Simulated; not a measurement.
## SrN2: the effect of exact exchange

Crystal: SrN2.

```xyz
3
Lattice="-1.9055 1.9055 3.1450 1.9055 -1.9055 3.1450 1.9055 1.9055 -3.1450" Properties=species:S:1:pos:R:3 pbc="T T T"
Sr    0.0000    0.0000    0.0000
N     0.0000    0.0000    2.5205
N     0.0000    0.0000    3.7696
```

The cell comes from a database or a generator and needn't be the stable form of this composition.

Alike in all runs:

| Property | Result |
| --- | --- |
| Program | unnamed code |
| Task | single point |
| Functional | HSE06 form with a typed share of exact exchange |
| Potentials or basis | built-in PAW |
| Cutoff | 420 eV (not typed: the program's choice for these potentials) |
| k mesh | 5 × 5 × 5 |
| Occupations | fermi-dirac, width 0.05 eV |
| Spin | no spin polarisation |

```tsv
exact exchange	pressure (GPa)	largest force (eV/Å)
0.05	0.6	0.15
0.1	-0.1	0.41
0.15	-0.8	0.67
0.2	-1.5	0.94
0.25	-2.1	1.20
0.3	?	?
0.4	-4.1	1.99
0.5	-5.4	2.52
```

**Question.** What does the run with exact exchange 0.3 give?

**Answer.** Pressure -2.8 GPa; largest force 1.47 eV/Å.

Worked out: A straight line through the other rows of the pressure, of slope -13.3 GPa per unit of exact exchange, gives -2.8 GPa, against the run's -2.8. A straight line through the other rows of the largest force, of slope 5.27 eV/Å per unit of exact exchange, gives 1.46 eV/Å, against the run's 1.47.

Caveats: all runs use coarse meshes; the PAW data sets come from PBE, with cores solved anew for the run's functional, which leaves a small shift of forces and pressure; the thresholds are loose for stress; forces of over 1 eV/Å show positions far from the minimum, so gaps and moduli don't describe the material at rest (some runs).

Cost: 8 timed runs behind this (inputs of 3 atoms) took 14 to 18 s of wall time each (median 15 s), on 2 threads of Intel Xeon Platinum 8223CL (Skylake/Cascade Lake). Launch command: `dft run input.yaml --threads 2 --pin off --max-ram 5632MiB --backend cpu --events-out ev --progress --plain --runs-dir out`. The hosts were shared, and the program was a development build.
